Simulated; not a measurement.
## Pressure against volume: YZn

Space group Pm-3m (No. 221). a = 3.562 Å, b = 3.562 Å, c = 3.562 Å, α = 90.00°, β = 90.00°, γ = 90.00°
```tsv
atom	site	symmetry	x	y	z
Y	1a	m-3m	0.0000	0.0000	0.0000
Zn	1b	m-3m	0.5000	0.5000	0.5000
```

The runs use the primitive cell with vectors (3.562, 0.000, 0.000), (0.000, 3.562, 0.000), (0.000, 0.000, 3.562) Å, to which the k mesh refers.

Structure from Materials Project entry mp-2516 (possibly hypothetical), not relaxed further.

Spin polarisation is left out, and whether a magnetic state lies lower isn't shown here.

Levels of theory: DFT, PBEsol, all-electron LAPW, scalar-relativistic; DFT, PBEsol, PAW with the program's default frozen-core files, scalar-relativistic.

For LAPW: a Γ-centred 10×10×10 k mesh, Fermi–Dirac smearing of 0.05 eV, basis error target 0.5 meV/atom, no spin polarisation. PAW takes a cutoff of 420 eV at this cell (files made with PBE, cores remade for this functional). The runs share mesh, smearing and spin set-up. Plane-wave (PAW) pressures include the program's estimate of the Pulay term.

The cell above is scaled evenly, with fractional coordinates and shape held.

Problem. Estimate the equilibrium volume and bulk modulus that LAPW (all electrons) gives for this fixed shape.

Solution. V0 = 21.83 Å³/atom, B0 = 66 GPa, B0′ = 3.9, from a third-order Birch–Murnaghan fit to these pressures:
| V/V(cell) | V (Å³/atom) | P, LAPW (GPa) | P, PAW (GPa) |
| --- | --- | --- | --- |
| 0.9600 | 21.700 | 0.40 | 0.41 |
| 0.9800 | 22.152 | -0.94 | -0.93 |
| 1.0000 | 22.604 | -2.16 | -2.15 |
| 1.0200 | 23.056 | -3.26 | -3.25 |
| 1.0400 | 23.508 | -4.25 | -4.24 |

PAW's V0 lies 0.01 % from the all-electron value and its B0 0.0 %. Symmetry fixes shape and coordinates here, so this is the relaxed modulus.

Cost: 10 timed runs behind this (inputs of 2 atoms) took 6.3 to 42 s of wall time each (median 25 s), on one thread of Arm Neoverse N1. Launch command: `dft run input.yaml --threads 1 --pin off --max-ram 2048MiB --backend cpu --events-out ev --progress --plain --runs-dir out`. The hosts were shared, so the times are rough. The program was a development build.
